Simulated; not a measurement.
**Run times of several calculations on SiC with vanadium replacing C**

SiC with vanadium replacing C, cell charge +1. Cell: 48 atoms, space group P3m1, a = 6.190 Å, b = 6.190 Å, c = 15.170 Å, α = 90.00°, β = 90.00°, γ = 120.00°.

All runs are DFT with the program on 1 thread of Arm Neoverse V1 (aarch64; 8 cores open to the job, memory cap 3.0 GiB, no GPU), a shared host.

(1) Rank the runs by wall time, shortest first.
A. single point, PBE, 420 eV, 4×4×2 k-points, smearing 0.01 eV
B. single point at relaxed positions, r2SCAN, 500 eV, 4×4×2 k-points, smearing 0.01 eV
C. relaxation of the ions, PBE, 420 eV, 4×4×2 k-points, smearing 0.01 eV

Results:

(1) A (2.1 min, 1.1 GiB), B (4.1 min, 2 GiB), C (10 min, 1.1 GiB).
